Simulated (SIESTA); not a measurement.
Crystal: ZrO2.

```
Zr O
1.0
     5.26000    0.00000    0.00000
     0.00000    5.06800    0.00000
     0.00000    0.00000    5.07700
Zr O
4 8
Cartesian
  2.7878 3.7148 1.2692
  2.4722 1.3532 3.8077
  0.1578 1.3532 1.2692
  5.1022 3.7148 3.8077
  3.8345 2.3465 2.5385
  1.4255 2.7215 0.0000
  1.2045 2.7215 2.5385
  4.0555 2.3465 0.0000
  4.5289 4.7234 2.0003
  0.7311 0.3446 4.5388
  1.8989 0.3446 2.0003
  3.3611 4.7234 4.5388
```

Measurements of this composition are mostly on another form, of space group No. 14.

Base run:

| Property | Result |
| --- | --- |
| Program | SIESTA 5.4.2 |
| Functional | PBEsol |
| Potentials or basis | PseudoDojo 0.4 standard (PBEsol files) |
| Basis | DZP (energy shift 0.003 Ry; two zetas on semicore shells) |
| Grid cutoff | 800 Ry |
| Energy shift | 0.003 Ry |
| k mesh | 5 × 5 × 5 |
| Occupations | fermi-dirac, width 0.05 eV |
| Spin | no spin polarisation |

Its results: band gap on the k mesh 3.64 eV, indirect (least direct gap 3.81 eV); pressure 4.5 GPa; largest force 0.266 eV/Å.

The run is repeated on the same cell with these changes: functional from PBEsol to PBE; potentials or basis from PseudoDojo 0.4 standard (PBEsol files) to PseudoDojo 0.4 standard (PBE files). What comes out?

Band gap on the k mesh 3.69 eV, indirect (least direct gap 3.86 eV); pressure 11.7 GPa; largest force 0.283 eV/Å.

Caveats: the basis of atomic orbitals isn't converged, which shifts pressures, moduli and gaps.

Wall time of the runs with 12 atoms in the input: PBEsol band structure, 3.6 min; PBE band structure, 4 min. They ran on one thread of Arm Neoverse V2. Launch command of the longer: `siesta ZrO2.fdf > ZrO2.out 2>&1`. This isn't a like-for-like benchmark. The hosts were shared, so the times are rough.
